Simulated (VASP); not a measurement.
# GeAs (I4mm) in VASP: a series of runs, part 2 of 2

VASP 6.6.1. The steps go on from the part before.

**3. Single point, revPBE (volume scaled by 0.98)**

Input file INCAR:

```
  PREC = Accurate
  ENCUT = 520
  EDIFF = 1E-7
  ISMEAR = -1
  SIGMA = 0.01
  LREAL = False
  LASPH = True
  NELM = 80
  ALGO = Fast
  ISIF = 2
  LWAVE = False
  LCHARG = False
  GGA = RE
  NBANDS = 16
```

Input file KPOINTS:

```
regular mesh
0
Gamma
  10 10 10
```

Input file POSCAR:

```
GeAs
1.0
   -1.8540671393      1.8540671393      3.0087072801
    1.8540671393     -1.8540671393      3.0087072801
    1.8540671393      1.8540671393     -3.0087072801
As Ge
1 1
Direct
    0.4159460000      0.4159460000      0.0000000000
    0.9980540000      0.9980540000      0.0000000000
```

Potentials or basis: VASP PAW PBE potentials, release 64 (As, Ge_d).

Launch:

```bash
cat potpaw_PBE.64/As/POTCAR potpaw_PBE.64/Ge_d/POTCAR > POTCAR
mpirun -np 1 vasp_std > vasp.out
```

OUTCAR:

```text
PREC = Accurate
   ENCUT = 520
   EDIFF = 1E-7
   ISMEAR = -1
   LREAL = False
   LASPH = True
   NELM = 80
   ISIF = 2
   GGA = RE

 ion  position               nearest neighbor table
   1  0.416  0.416  0.000-   2 2.51   2 2.67   2 2.67   2 2.67   2 2.67
   2  0.998  0.998  0.000-   1 2.51   1 2.67   1 2.67   1 2.67   1 2.67

  LATTYP: Found a body centered tetragonal cell.
 ALAT       =     3.7081342786
 C/A-ratio  =     1.6227606953

  Lattice vectors:

 A1 = (  -1.8540671393,   1.8540671393,   3.0087072801)
 A2 = (   1.8540671393,  -1.8540671393,   3.0087072801)
 A3 = (   1.8540671393,   1.8540671393,  -3.0087072801)

Analysis of symmetry for initial positions (statically):
=====================================================================
 Subroutine PRICEL returns:
 Original cell was already a primitive cell.

 Routine SETGRP: Setting up the symmetry group for a
 body centered tetragonal supercell.

 Subroutine GETGRP returns: Found  8 space group operations
 (whereof  8 operations were pure point group operations)
 out of a pool of 16 trial point group operations.

[... 157 lines left out ...]
  ext. energy  EPLUGINS =         0.00000000
  ---------------------------------------------------
  free energy    TOTEN  =        -8.43829380 eV

  energy without entropy =       -8.43779442  energy(sigma->0) =       -8.43804411

 E-fermi :   5.6679     XC(G=0): -10.3280

 val. band max:        5.6164850107   @ k =  -0.1000   0.3000   0.1000
 cond. band min:       5.6718265397   @ k =   0.3000   0.2000   0.0000
 fundamental gap:      0.0553415290
 Fermi energy:         5.6678656660

 k-point     1 :       0.0000    0.0000    0.0000
  band No.  band energies     occupation
      1     -19.1394      2.00000
      2     -19.1371      2.00000
      3     -19.1370      2.00000
      4     -19.1235      2.00000
      5     -19.1235      2.00000
      6      -8.2387      2.00000
[... 433 lines left out ...]
      3     -19.1246      2.00000
      4     -19.1235      2.00000
      5     -19.1196      2.00000
      6      -5.1476      2.00000
[... 8 lines left out ...]
     15      16.1999      0.00000
     16      17.6574      0.00000

 [... further k-points ...]
[... 5 lines left out ...]
  --------------------------------------------------------------------------------------
  -------------------------------------------------------------------------------------
  Total        0.7268124      0.7268124      0.5817873      0.0000000      0.0000000      0.0000000
  in kB       28.1476444     28.1476444     22.5311802      0.0000000      0.0000000      0.0000000
  external PRESSURE =      26.2754897 kB  Pullay stress =       0.0000000 kB

 VOLUME and BASIS-vectors are now :
 -----------------------------------------------------------------------------
  energy-cutoff  :      520.00
  volume of cell :       41.37
      direct lattice vectors                 reciprocal lattice vectors
    -1.854067139  1.854067139  3.008707280     0.000000000  0.269677397  0.166184329
     1.854067139 -1.854067139  3.008707280     0.269677397  0.000000000  0.166184329
     1.854067139  1.854067139 -3.008707280     0.269677397  0.269677397  0.000000000

 POSITION                                       TOTAL-FORCE (eV/Angst)
 -----------------------------------------------------------------------------------
      0.00000      0.00000      2.50292        -0.000000     -0.000000      0.046832
      0.00000      0.00000      6.00570         0.000000      0.000000     -0.046832
 -----------------------------------------------------------------------------------
    total drift:                               -0.000001     -0.000001     -0.000832

  FREE ENERGIE OF THE ION-ELECTRON SYSTEM (eV)
  ---------------------------------------------------
  free  energy   TOTEN  =        -8.4382938011 eV

  energy  without entropy=       -8.4377944210  energy(sigma->0) =       -8.43804411
```

OSZICAR:

```text
N       E                     dE             d eps       ncg     rms          rms(c)
DAV:   1     0.102762926687E+03    0.10276E+03   -0.94027E+03  3536   0.243E+03
DAV:   2     0.337063046628E+01   -0.99392E+02   -0.95956E+02  3552   0.485E+02
DAV:   3    -0.819195644807E+01   -0.11563E+02   -0.11507E+02  4000   0.935E+01
DAV:   4    -0.845633604779E+01   -0.26438E+00   -0.26434E+00  3904   0.145E+01
DAV:   5    -0.846028146629E+01   -0.39454E-02   -0.39454E-02  4168   0.209E+00    0.271E+00
RMM:   6    -0.843890862061E+01    0.21373E-01   -0.26246E-02  4358   0.161E+00    0.164E+00
RMM:   7    -0.843786381454E+01    0.10448E-02   -0.12738E-02  4352   0.847E-01    0.383E-01
RMM:   8    -0.843816217423E+01   -0.29836E-03   -0.25725E-03  4501   0.608E-01    0.829E-02
RMM:   9    -0.843826911417E+01   -0.10694E-03   -0.46876E-04  4587   0.257E-01    0.266E-02
RMM:  10    -0.843828978452E+01   -0.20670E-04   -0.14930E-04  4983   0.134E-01    0.124E-02
RMM:  11    -0.843829306234E+01   -0.32778E-05   -0.22685E-05  4719   0.433E-02    0.343E-03
RMM:  12    -0.843829382607E+01   -0.76373E-06   -0.39294E-06  4919   0.187E-02    0.205E-03
RMM:  13    -0.843829380111E+01    0.24957E-07   -0.63830E-07  3585   0.668E-03
   1 F= -.84382938E+01 E0= -.84380441E+01  d E =-.499380E-03
```

stdout:

```text
POSCAR found type information on POSCAR AsGe
 POSCAR found :  2 types and       2 ions
 scaLAPACK will be used
 -----------------------------------------------------------------------------
|                                                                             |
|                                                                             |
|     You enforced a specific xc type in the INCAR file but a different       |
|     I HOPE YOU KNOW WHAT YOU ARE DOING!                                     |
|                                                                             |
 -----------------------------------------------------------------------------

 LDA part: xc-table for (Slater+PW92), standard interpolation
 POSCAR, INCAR and KPOINTS ok, starting setup
 FFT: planning ... GRIDC
 FFT: planning ... GRID_SOFT
 FFT: planning ... GRID
 WAVECAR not read
 entering main loop
 num prob  num prob RMM:  13    -0.843829380111E+01    0.24957E-07   -0.63830E-07  3585   0.668E-03
```

Run time: 62 s. Hardware: 1 thread of Intel Xeon Platinum 8488C (Sapphire Rapids), shared host; peak memory 0.21 GiB.

Results:

```
Free energy            : -8.4383 eV
Pressure               : 2.6 GPa
Largest force          : 0.047 eV/Å
Band gap on the k mesh : none (metal or under the smearing width)
```

Forces in eV/Å, atoms in the order of the input:
```
As   0.000  0.000  0.047
Ge   0.000  0.000 -0.047
```

Caveat: the PAW data sets were made with another functional, which shifts forces and pressure a little.
